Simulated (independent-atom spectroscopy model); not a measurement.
Simulated for a thin foil from relativistic binary-encounter-Bethe cross sections with tabulated yields, Coster-Kronig feeding and branching; no absorption or detector response. Only a fixed set of main lines is modelled (Kα, Kβ; from Sc Lℓ, Lη, Lα, Lβ1-4,6,15, Lγ1-3; from Gd Mα and Mβ, which are rough), and Siegbahn partners within 80 eV are merged at their weighted mean. Lines under 0.5 % are left out. Conditions: 80 keV beam, spectrum up to 40 keV.

Question: Every element of the compound shows at least one peak. Which elements are present, and in what ratio?

| energy (keV) | relative intensity |
| --- | --- |
| 1.686 | 1.6 |
| 1.762 | 0.59 |
| 1.922 | 40.4 |
| 1.996 | 17.2 |
| 2.068 | 2.5 |
| 3.485 | 3.8 |
| 3.780 | 1.3 |
| 3.936 | 100.0 |
| 4.221 | 44.7 |
| 4.292 | 18.3 |
| 4.371 | 0.81 |
| 4.508 | 14.0 |
| 4.803 | 6.4 |
| 5.065 | 3.9 |
| 14.933 | 16.2 |
| 16.734 | 2.6 |
| 28.317 | 4.9 |
| 28.612 | 9.1 |
| 32.276 | 2.6 |
| 33.047 | 0.53 |

In this model the signal per atom, relative to the largest, is 1.00 for the peak at 1.922, 0.825 for the peak at 3.936.

Answer: YI₃. Assignments: 1.686 Y Lℓ, 1.762 Y Lη, 1.922 Y Lα1,2, 1.996 Y Lβ1, 2.068 Y Lβ3,4, 3.485 I Lℓ, 3.780 I Lη, 3.936 I Lα1,2, 4.221 I Lβ1, 4.292 I Lβ3,4, 4.371 I Lβ6, 4.508 I Lβ2,15, 4.803 I Lγ1, 5.065 I Lγ2,3, 14.933 Y Kα1,2, 16.734 Y Kβ1,3, 28.317 I Kα2, 28.612 I Kα1, 32.276 I Kβ1,3, 33.047 I Kβ2. Intensity over signal per atom gives Y 40.4/1.00 ≈ 40, I 100.0/0.825 ≈ 120, in the ratio 1 : 3.
